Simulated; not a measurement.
Runs of the program on LaTe. It takes space group Fm-3m (No. 225, cubic). Conventional cell: a = 6.436 Å, b = 6.436 Å, c = 6.436 Å, α = 90.00°, β = 90.00°, γ = 90.00°. Around La (site symmetry m-3m) lie 6 Te at 3.22 Å. Te (site symmetry m-3m) has 6 La at 3.22 Å as nearest neighbours.

```tsv
level	U	hubbard projectors	double counting	gap on the mesh (eV)	pressure (GPa)	relaxed volume (Å³/atom)
PBEsol+U	La f U = 3 eV	ortho-atomic (the default)	fll (the default)	none	0.0	32.89
PBEsol+U	La f U = 2 eV	ortho-atomic (the default)	fll (the default)	none	0.0	(c)
PBEsol+U	La f U = 6 eV	ortho-atomic (the default)	fll (the default)	none	0.0	(a)
PBEsol+U	La f U = 1 eV	ortho-atomic (the default)	fll (the default)	none	0.0	32.72
PBEsol	-	-	-	none	0.0	32.66
PBEsol+U	La f U = 8 eV	ortho-atomic (the default)	fll (the default)	none	0.0	(b)
PBEsol+U	La f U = 5 eV	ortho-atomic (the default)	fll (the default)	none	0.0	33.08
PBEsol+U	La f U = 4 eV	ortho-atomic (the default)	fll (the default)	none	0.0	32.99
```

Alike in all rows: task relaxation of cell and atoms; potentials or basis built-in PAW; no spin polarisation; cell relaxed; k mesh 7 × 7 × 7; cutoff (eV) 420; smearing fermi-dirac 0.05 eV.

Problem. Estimate the missing entries.

Solution. (a) 33.17; (b) 33.32; (c) 32.80.

Caveats: the plane-wave basis is chosen anew once the cell has moved, so the energies of steps on either side of that aren't comparable; the PAW data sets come from PBE, with cores solved anew for the run's functional, which leaves a small shift of forces and pressure; the magnetic or orbital state may not be the lowest (some runs); U without spin polarisation on a metal has little footing (some runs); the U is typed as a test and isn't derived for this compound (some runs).

A k mesh can miss the band edges, and the runs leave out spin-orbit coupling on La, Te.

A gap of «none» marks a metal or a gap under the smearing width.

Wall-clock times with 2 atoms in the input: PBEsol cell relaxation, 5 s; PBEsol+U cell relaxation (7 runs), 3.2 to 5.7 s each. They ran on 2 threads of AMD EPYC 7R13 (Zen 3). Launch command: `dft run input.yaml --threads 2 --pin off --max-ram 5632MiB --backend cpu --events-out ev --progress --plain --runs-dir out`. The times give a sense of scale, and aren't a controlled comparison. The hosts were shared with other jobs. The program was a development build.
